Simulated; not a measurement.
Quadrupolar parameters in Ta2Mo2O11

The cell is a computed structure from the Materials Project (it need not be an observed phase).

```xyz
15
Lattice="2.8243 1.6306 8.5663 -2.8243 1.6306 8.5663 0.0000 -3.2612 8.5663" Properties=species:S:1:pos:R:3 pbc="T T T"
Ta    0.0000    0.0000   16.1372
Ta    0.0000    0.0000    9.5616
Mo    0.0000    0.0000   22.8009
Mo    0.0000    0.0000    2.8979
O     1.3724    0.7924   10.8514
O    -1.3724    0.7924   10.8514
O     0.0000   -1.5847   10.8514
O     1.3724   -0.7924   14.8474
O    -1.3724   -0.7924   14.8474
O     0.0000    1.5847   14.8474
O     0.0000    0.0000   21.1043
O     0.0000    0.0000    4.5945
O     0.0000    1.6306    8.5663
O    -1.4121   -0.8153    8.5663
O     1.4121   -0.8153    8.5663
```

Sites (sets of like atoms) are named by element and the number of their first atom in this list.

Method: Kohn–Sham DFT, PBE, plane waves and PAW, scalar-relativistic, 420 eV cutoff, Γ-centred 5×5×5 k-points, Fermi–Dirac smearing 0.02 eV.

Conventions: |V_zz| ≥ |V_yy| ≥ |V_xx|, η = (V_xx − V_yy)/V_zz, C_Q = eQV_zz/h. Directions are in the Cartesian axes of the cell vectors above, for the atom listed; none is given where the gradient is under 0.02 or η is above 0.95.

Q: What field gradients does the calculation give at each kind of site?

A: 

```tsv
site	first atom	first shell	V_zz (10²¹ V/m²)	η	direction of V_zz (x, y, z)
Ta	1	6 O at 1.91–2.04 Å	4.13	0.00	0.00 0.00 1.00
Mo	3	4 O at 1.70–1.78 Å	-2.52	0.00	0.00 0.00 1.00
O5	5	1 Mo at 1.78 Å, 1 Ta at 2.04 Å, angle 161°	4.11	0.53	0.76 0.44 0.47
O11	11	1 Mo at 1.70 Å	0.089	0.00	0.00 0.00 1.00
O13	13	2 Ta at 1.91 Å, angle 180°	1.87	0.20	0.00 0.72 -0.69
```

An axis of threefold or higher order runs through Ta, Mo and O11, so V_zz lies along it and η is zero. At O5 V_zz points along the line of its two bonds (within 2°).

The largest force is 0.7 eV/Å, so the atoms aren't at the calculated equilibrium and relaxing them would move these values. Without spin–orbit coupling the gradients at and beside Ta can be off by some per cent, at some sites by more. With these PAW files V_zz is typically within 2 to 3 % of all-electron values, but misses above 10 % occur on Ta.

Cost: the run behind this (15 atoms in its input) took 34 s of wall time on one thread of Arm Neoverse V1. Command: `dft run input.yaml --threads 1 --pin off --max-ram 2560MiB --backend cpu --events-out ev --progress --plain --runs-dir out`. The host was shared, so the time is rough. The program was a development build.
